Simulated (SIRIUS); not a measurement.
**Li2O under changes of volume**

One of the cells (8.567 Å³/atom); the others are scaled copies at fixed shape and fractional positions:

```xyz
3
Lattice="0.0000 2.3423 2.3423 2.3423 0.0000 2.3423 2.3423 2.3423 0.0000" Properties=species:S:1:pos:R:3 pbc="T T T"
O     0.0000    0.0000    0.0000
Li    1.1711    1.1711    1.1711
Li    3.5134    3.5134    3.5134
```

The cell comes from a database or a generator and needn't be the stable form of this composition.

- Program: SIRIUS 7.12.0
- Functional: PBEsol
- Potentials or basis: all-electron FP-LAPW
- Cutoff: 276 eV
- Basis: apw+lo standard
- k mesh: 10 × 10 × 10
- Occupations: fermi-dirac, width 0.05 eV
- Spin: no spin polarisation

| volume (Å³/atom) | energy over the lowest point (meV/atom) | gap on the mesh (eV) |
| --- | --- | --- |
| 7.895 | 0.07 | 4.91 |
| 8.063 | 0.00 | 4.87 |
| 8.231 | ? | ? |
| 8.567 | 9.63 | 4.76 |
| 8.735 | 15.63 | 4.73 |
| 8.903 | 22.76 | 4.60 |

Task: What does the run at 8.231 Å³/atom give?

Result: Energy over the lowest point 1.72 meV/atom; gap on the mesh 4.83 eV.

Worked out: A Birch-Murnaghan fit of order 3 (a polynomial in V^(-2/3)) to the other rows has its minimum at 7.99 Å³/atom with B0 = V·E''(V) = 83 GPa and B' = 3.9. It gives 1.68 meV/atom at 8.231 Å³/atom, against the run's 1.72. A parabola through the other rows of the gap, of slope -1.63 eV per unit of ln V there, gives 4.86 eV, against the run's 4.83.

Energies are extrapolated to zero smearing.

A mesh can miss the band edges.

Time and hardware: 6 timed runs behind this (PBEsol equation of state; inputs of 3 atoms) took 44 to 56 s of wall time each (median 53 s), on one thread of Arm Neoverse V2. The hosts were shared, so the times are rough.
